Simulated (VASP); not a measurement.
Here is a VASP 6.6.1 calculation.

The input INCAR:

```
PREC = Accurate ; ENCUT = 520
EDIFF = 1E-7 ; ISMEAR = 0
SIGMA = 0.02 ; LREAL = F
LASPH = T ; NELM = 60
ALGO = Normal ; ISIF = 2
LWAVE = F ; LCHARG = T
GGA = CA ; LELF = T
```

KPOINTS

```
Automatic mesh
0
Gamma
  10 10 10
```

File POSCAR:

```
Al2O3
1.0
    1.5008432480      0.8665122532      5.7667137800
   -1.5008432480      0.8665122532      5.7667137800
    0.0000000000     -1.7330245065      5.7667137800
Al O
2 3
Direct
    0.3067396100      0.3067396100      0.3067396100
    0.8070612800      0.8070612800      0.8070612800
    0.1934948100      0.1934948100      0.1934948100
    0.4178758700      0.4178758700      0.4178758700
    0.9718274100      0.9718274100      0.9718274100
```

Potentials or basis: VASP PAW LDA potentials, release 64 (Al, O).

Launch:

```bash
$ cat potpaw_LDA.64/Al/POTCAR potpaw_LDA.64/O/POTCAR > POTCAR
$ mpirun -np 1 vasp_std > vasp.out
```

Problem. What does it give for the largest force?

Solution. 0.020 eV/Å.

Problem. Predict the pressure.

Solution. -3.0 GPa.

Problem. Predict the band gap on the k mesh.

Solution. 4.22 eV, direct.

Forces on the atoms (eV/Å):
```
Al   0.000  0.000  0.003
Al   0.000  0.000 -0.020
O    0.000  0.000  0.006
O    0.000  0.000  0.013
O    0.000  0.000 -0.002
```

A k mesh can miss the band edges. LDA gaps usually lie below the measured ones, often by a third to a half.

Cost: the VASP run behind this (5 atoms in its input) took 1.8 min of wall time on one MPI rank of Intel Xeon 6975P-C (Granite Rapids). The host was shared, so the time is rough.
